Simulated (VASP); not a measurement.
# GaP (P6_3mc) in VASP: notebook, part 2 of 2

VASP 6.6.1.

## 4. Single point, r2SCAN

This run uses another cell than the first one, of 19.64 Å³/atom, 0.970 times its volume.

POSCAR reads:

```
GaP
1.0
    3.8018874235      0.0000000000      0.0000000000
   -1.9009437118      3.2925310911      0.0000000000
    0.0000000000      0.0000000000      6.2761333390
Ga P
2 2
Direct
    0.6666666667      0.3333333333      0.5002401220
    0.3333333333      0.6666666667      0.0002401220
    0.6666666667      0.3333333333      0.8737598780
    0.3333333333      0.6666666667      0.3737598780
```

INCAR.step1 reads:

```
PREC = Accurate
ENCUT = 520
ISMEAR = 0
SIGMA = 0.02
LREAL = F
LASPH = T
NELM = 100
NBANDS = 26
GGA = PE
ALGO = Normal
EDIFF = 1E-4
LWAVE = T
LCHARG = F
```

INCAR.step2 reads:

```
PREC = Accurate
ENCUT = 520
EDIFF = 1E-7
ISMEAR = 0
SIGMA = 0.02
LREAL = F
LASPH = T
NELM = 100
ALGO = Normal
ISIF = 2
LWAVE = F
LCHARG = F
METAGGA = R2SCAN
LMIXTAU = T
NBANDS = 26
ISTART = 1
```

KPOINTS reads:

```
Automatic mesh
0
Gamma
  9 9 4
```

Potentials or basis: VASP PAW PBE potentials, release 64 (Ga_d, P).

The run is started by

```
> cat potpaw_PBE.64/Ga_d/POTCAR potpaw_PBE.64/P/POTCAR > POTCAR
> cp INCAR.step1 INCAR
> mpirun -np 1 vasp_std > vasp.out
> cp INCAR.step2 INCAR
> mpirun -np 1 vasp_std > vasp.out
```

OUTCAR:

```text
PREC = Accurate
   ENCUT = 520
   EDIFF = 1E-7
   ISMEAR = 0
   LREAL = F
   LASPH = T
   NELM = 100
   ISIF = 2
   METAGGA = R2SCAN
   ISTART = 1

 ion  position               nearest neighbor table
   1  0.667  0.333  0.500-   4 2.33   4 2.33   4 2.33   3 2.34
   2  0.333  0.667  0.000-   3 2.33   3 2.33   3 2.33   4 2.34
   3  0.667  0.333  0.874-   2 2.33   2 2.33   2 2.33   1 2.34
   4  0.333  0.667  0.374-   1 2.33   1 2.33   1 2.33   2 2.34

  LATTYP: Found a hexagonal cell.
 ALAT       =     3.8018874235
 C/A-ratio  =     1.6507941030

  Lattice vectors:

 A1 = (   3.8018874235,   0.0000000000,   0.0000000000)
 A2 = (  -1.9009437118,   3.2925310911,   0.0000000000)
 A3 = (   0.0000000000,   0.0000000000,   6.2761333390)

Analysis of symmetry for initial positions (statically):
=====================================================================
 Subroutine PRICEL returns:
 Original cell was already a primitive cell.

 Routine SETGRP: Setting up the symmetry group for a
 hexagonal supercell.

 Subroutine GETGRP returns: Found 12 space group operations
 (whereof  6 operations were pure point group operations)
 out of a pool of 24 trial point group operations.

The static configuration has the point symmetry C_3v.
 The point group associated with its full space group is C_6v.

Analysis of symmetry for dynamics (positions and initial velocities):
=====================================================================
 Subroutine PRICEL returns:
 Original cell was already a primitive cell.

 Routine SETGRP: Setting up the symmetry group for a
 hexagonal supercell.

 Subroutine GETGRP returns: Found 12 space group operations
 (whereof  6 operations were pure point group operations)
 out of a pool of 24 trial point group operations.

The dynamic configuration has the point symmetry C_3v.
 The point group associated with its full space group is C_6v.
[... 115 lines left out ...]
   NUPDOWN=      -1.0000    fix difference up-down
   EMIN   =  10.00;   EMAX   =-10.00  energy-range for DOS
   EFERMI =   0.00;   METHOD = LEGACY
   ISMEAR =     0;   SIGMA  =   0.02  broadening in eV -4-tet -1-fermi 0-gaus
   EFERMI_NEDOS =   21; number of points for ismear=-14 and -15
   IALGO  =     38    algorithm
   IMIX   =      4    mixing-type and parameters
     AMIX     =   0.40;   BMIX     =  1.00
     AMIX_MAG =   1.60;   BMIX_MAG =  1.00
  volume/ion in A,a.u.               =      19.64       132.54
  Fermi-wavevector in a.u.,A,eV,Ry     =   1.262124  2.385068 21.673483  1.592956
  Thomas-Fermi vector in A             =   2.395548
   LORBIT       =      0    0 simple, 1 ext, 2 COOP (PROOUT), +10 PAW based schemes
   METAGGA = R2SCAN    functional components
   LHFCALC =     F    Hartree Fock is set to
   AEXX    =    0.0000 exact exchange contribution
   IVDW    =     0    specifies the selected vdW correction
   LEPSILON=     F    determine dielectric tensor
   LRPA    =     F    only Hartree local field effects (RPA)
 non-spin polarized calculation
 Gauss-broadening in eV      SIGMA  =   0.02
  energy-cutoff  :      520.00
  volume of cell :       78.56
 maximum number of plane-waves:      2130
   NGX = 15   NGY = 15   NGZ = 23

 number of electron      35.9999997 magnetization

 Free energy of the ion-electron system (eV)
  ---------------------------------------------------
  ext. energy  EPLUGINS =         0.00000000
  ---------------------------------------------------
  free energy    TOTEN  =       -42.86824311 eV

  energy without entropy =      -42.86824311  energy(sigma->0) =      -42.86824311

 E-fermi :   5.0021     XC(G=0): -10.6919

 val. band max:        4.8915117650   @ k =   0.0000   0.0000   0.0000
 cond. band min:       6.6739333448   @ k =   0.4444   0.0000   0.0000
 fundamental gap:      1.7824215798
 Fermi energy:         5.0020659472

 k-point     1 :       0.0000    0.0000    0.0000
  band No.  band energies     occupation
      1     -10.3749      2.00000
      2     -10.2694      2.00000
      3     -10.2641      2.00000
      4     -10.2641      2.00000
      5     -10.2465      2.00000
      6     -10.2465      2.00000
[... 685 lines left out ...]
     25      13.6134      0.00000
     26      13.9898      0.00000

 [... further k-points ...]
[... 5 lines left out ...]
  --------------------------------------------------------------------------------------
  -------------------------------------------------------------------------------------
  Total        1.4039736      1.4039736      1.3837191     -0.0000000      0.0000000      0.0000000
  in kB       28.6317726     28.6317726     28.2187136     -0.0000000      0.0000000      0.0000000
  external PRESSURE =      28.4940863 kB  Pullay stress =       0.0000000 kB

 VOLUME and BASIS-vectors are now :
 -----------------------------------------------------------------------------
  energy-cutoff  :      520.00
  volume of cell :       78.56
      direct lattice vectors                 reciprocal lattice vectors
     3.801887424  0.000000000  0.000000000     0.263027252  0.151858855  0.000000000
    -1.900943712  3.292531091  0.000000000     0.000000000  0.303717709  0.000000000
     0.000000000  0.000000000  6.276133339     0.000000000  0.000000000  0.159333772

 POSITION                                       TOTAL-FORCE (eV/Angst)
 -----------------------------------------------------------------------------------
      1.90094      1.09751      3.13957         0.000000      0.000000      0.001281
     -0.00000      2.19502      0.00151         0.000000     -0.000000      0.001281
      1.90094      1.09751      5.48383        -0.000000      0.000000     -0.001281
     -0.00000      2.19502      2.34577        -0.000000      0.000000     -0.001281
 -----------------------------------------------------------------------------------
    total drift:                                0.000001      0.000002     -0.005525

  FREE ENERGIE OF THE ION-ELECTRON SYSTEM (eV)
  ---------------------------------------------------
  free  energy   TOTEN  =       -42.8682431145 eV

  energy  without entropy=      -42.8682431145  energy(sigma->0) =      -42.86824311
```

Wall time 2.6 min (1 thread of Intel Xeon Platinum 8375C at 2.90GHz (Ice Lake), shared host); peak memory 0.23 GiB.

Results:

* Free energy: -42.8682 eV
* Pressure: 2.8 GPa
* Band gap on the k mesh: 1.78 eV, indirect (least direct gap 1.83 eV)

Levels at points of the mesh, in eV from the valence-band top:
```csv
k point,band 15,band 16,band 17,band 18,band 19,band 20,band 21,band 22
"(0.00, 0.00, 0.00)",-1.35,-0.22,0.00,0.00,1.83,2.60,3.92,3.92
"(0.00, 0.00, 0.50)",-0.76,-0.76,-0.76,-0.76,2.64,2.64,4.74,4.74
```

Caveat: the PAW data sets were made with another functional, which shifts forces and pressure a little; an odd mesh through Γ misses points on the zone boundary, where band edges often lie.
